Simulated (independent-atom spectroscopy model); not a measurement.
Simulated for a thin foil from relativistic binary-encounter-Bethe cross sections with tabulated yields, Coster-Kronig feeding and branching; no absorption or detector response. Only a fixed set of main lines is modelled (Kα, Kβ; from Sc Lℓ, Lη, Lα, Lβ1-4,6,15, Lγ1-3; from Gd Mα and Mβ, which are rough), and Siegbahn partners within 80 eV are merged at their weighted mean. Lines under 0.5 % are left out. Conditions: 200 keV beam, spectrum up to 10 keV.

Q: Which composition gives this spectrum?

```
energy (keV)  relative intensity
       0.525               100.0
       1.041                45.9
       3.188                 2.6
       3.437                0.86
       3.604                69.1
       3.844                30.2
       3.915                11.6
       3.980                0.54
       4.101                 8.7
       4.349                 3.9
       4.600                 2.4
```

In this model the signal per atom, relative to the largest, is 0.482 for the peak at 0.525, 0.665 for the peak at 1.041, 1.00 for the peak at 3.604.

A. Na₂Sb₄O₇
B. Na₅SbO₅
C. NaSbO₃
D. Na₇SbO₆

A: C. Assignments: 0.525 O Kα1,2, 1.041 Na Kα1,2, 3.188 Sb Lℓ, 3.437 Sb Lη, 3.604 Sb Lα1,2, 3.844 Sb Lβ1, 3.915 Sb Lβ3,4, 3.980 Sb Lβ6, 4.101 Sb Lβ2,15, 4.349 Sb Lγ1, 4.600 Sb Lγ2,3. Intensity over signal per atom gives O 100.0/0.482 ≈ 210, Na 45.9/0.665 ≈ 69, Sb 69.1/1.00 ≈ 69, in the ratio 3 : 1 : 1.
